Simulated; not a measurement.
**InP: from supercell energies to defect levels (Ni on the In site)**

These are results of DFT PBE, scalar-relativistic, plane waves, PAW, not measurements. Settings: 420 eV cutoff, 2×2×2 k-mesh, shifted by half a step, Gaussian smearing of 0.02 eV, collinear spin.

Host crystal, relaxed:

```
In P
1.0
     0.00000    2.97989    2.97989
     2.97989    0.00000    2.97989
     2.97989    2.97989    0.00000
In P
1 1
Direct
  0.00000 0.00000 0.00000
  0.25000 0.25000 0.25000
```

The Ni on the In site was set at (0.000, 0.000, 0.000) of the host cell, in a supercell of 32 sites (847 Å³), relaxed at fixed cell in each charge q. The host's Kohn–Sham gap is 0.44 eV and its static dielectric constant 15.1 (mean). For each charge: the supercell's free energy over the neutral one with q electrons exchanged at the valence band top, F(q) − F(0) + qE_v; the image-charge term; and the term that aligns the potential far from the defect with the host's.

| q | F(q) − F(0) + qE_v (eV) | image charge (eV) | alignment (eV) |
| --- | --- | --- | --- |
| +1 | 0.271 | 0.146 | -0.198 |
| 0 | 0.000 | 0.000 | 0.000 |
| -1 | 0.021 | 0.146 | 0.170 |

Problem. Add the terms and find the levels between neighbouring charges, ε(q/q′) = [A(q′) − A(q)]/(q − q′), with and without the two corrections.

Solution. A(q): 0.219 eV for +1, 0.000 eV for 0, 0.337 eV for -1.
```json
{"level": "(+1/0)", "corrected (eV over E_v)": "-0.22", "uncorrected (eV)": "-0.27"}
{"level": "(0/-1)", "corrected (eV over E_v)": "0.34", "uncorrected (eV)": "0.02"}
```

As a check, a point charge in a simple cubic cell of this volume has q²αe²/(2εL) = 0.143 q² eV (e² = 14.40 eV Å, α = 2.837, L = 9.46 Å); the shape of the real cell can change it somewhat. The term grows as q², so it pushes donor levels down and acceptor levels up. The program doubts the alignment for q = +1, -1, so levels beside it are uncertain by about that term.

Problem. Which of these charges is lowest with the Fermi level at the valence band top, at mid-gap and at the conduction band bottom?

Solution. The line A(q) + qE_F that lies lowest gives the charge: 0 at E_F = 0.00 eV, 0 at E_F = 0.22 eV, -1 at E_F = 0.44 eV. (+1/0) falls outside this Kohn–Sham gap, so the change of charge isn't reached within it; the real gap is usually wider and may hold a localised level, while a level that comes from a carrier in the host's bands only marks the band edge and moves with it. In charge +1, -1 the cell has partly filled levels, from a carrier spread over the host's bands, a defect level that the small cell broadens into a band, or a degenerate defect level that the symmetric start can't split, so the levels beside it are doubtful. In charge +1 the extra carrier may sit in the host's bands, sampled away from their edge; a term of -0.22 eV would put the level beside it at that edge (it also undoes corrections that don't apply to a spread carrier) and isn't included above. Charges beyond those computed could lie lower near the band edges.

Problem. The neutral defect forms at 1.73 eV with atoms taken from and returned to the elements. What are the formation energies at those three Fermi levels, and what share of sites would hold the defect at 1200 K with E_F at mid-gap, if the host still stood at that temperature?

Solution. E_f = E_f(0) + A(q) + qE_F = 1.73, 1.73, 1.62 eV. In the dilute limit the share is exp(−E_f/k_BT) = exp(−1.728/0.1034) = 5.5×10⁻⁸, leaving out degeneracy and vibrational entropy. Both elements stand at their elemental potentials, a limit that the host or competing compounds often put out of reach. The small cell and the narrow Kohn–Sham gap leave errors of tenths of an eV or more, which change the share by orders of magnitude.

Run times: 7 of the runs behind this needed 5.6 to 56 s of wall time each (median 31 s), on 1 to 4 threads of Arm Neoverse V2 (where recorded). For example: PBE single point, 11 s on 4 threads; PBE relaxation (3 runs), 47 to 56 s each on 4 threads. Launch command of the longest: `dft run input.yaml --threads 4 --pin off --max-ram 6144MiB --backend cpu --events-out ev --progress --plain --runs-dir out`. This isn't a like-for-like benchmark. Some machines were shared, and the program was a development build.
